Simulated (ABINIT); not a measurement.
Runs of ABINIT 10.8.3 (patched build) on CuO (Tenorite). Symmetry: C2/c, No. 15, monoclinic system. Conventional cell: a = 4.684 Å, b = 3.423 Å, c = 5.129 Å, α = 90.00°, β = 99.54°, γ = 90.00°. Cu (site symmetry -1) has 4 O at 1.95 to 1.96 Å as nearest neighbours. O (site symmetry 2) has 4 Cu at 1.95 to 1.96 Å as nearest neighbours. 

```csv
level,potentials or basis,k mesh,mesh quality,gap on the mesh (eV),largest force (eV/Å)
LDA,JTH PAW LDA v2.0,6 × 6 × 3,coarse,none,0.46
PBEsol,JTH PAW PBE v2.0,4 × 4 × 2,coarse,none,(a)
LDA,JTH PAW LDA v2.0,8 × 8 × 4,not flagged,none,0.47
LDA,JTH PAW LDA v2.0,4 × 4 × 2,coarse,none,0.47
PBEsol,JTH PAW PBE v2.0,6 × 6 × 3,coarse,none,0.34
```

Alike in all rows: task single point; no spin polarisation; cell as given; cutoff (eV) 626; smearing fermi-dirac 0.05 eV.

Problem. Fill in the values left out.

Solution. (a) 0.35.

Caveats: some runs use coarse meshes; the run has no spin polarisation; semilocal functionals often make such compounds metallic where correlation or magnetic order opens a gap, which also shifts bond lengths; the PAW data sets were made with another functional, which shifts forces and pressure a little (some runs).

A gap of «none» marks a metal or a gap under the smearing width.

Runs at the PBE level aren't shown here.

Wall-clock times with 4 atoms in the input: PBEsol single point (2 runs), 44 to 91 s each; LDA single point (3 runs), 26 s to 2.6 min each. They ran on one thread of Arm Neoverse V1. Launch command: `abinit run.abi > log 2>&1`. Each time covers all that its run computed. The hosts were shared, so the times are rough.
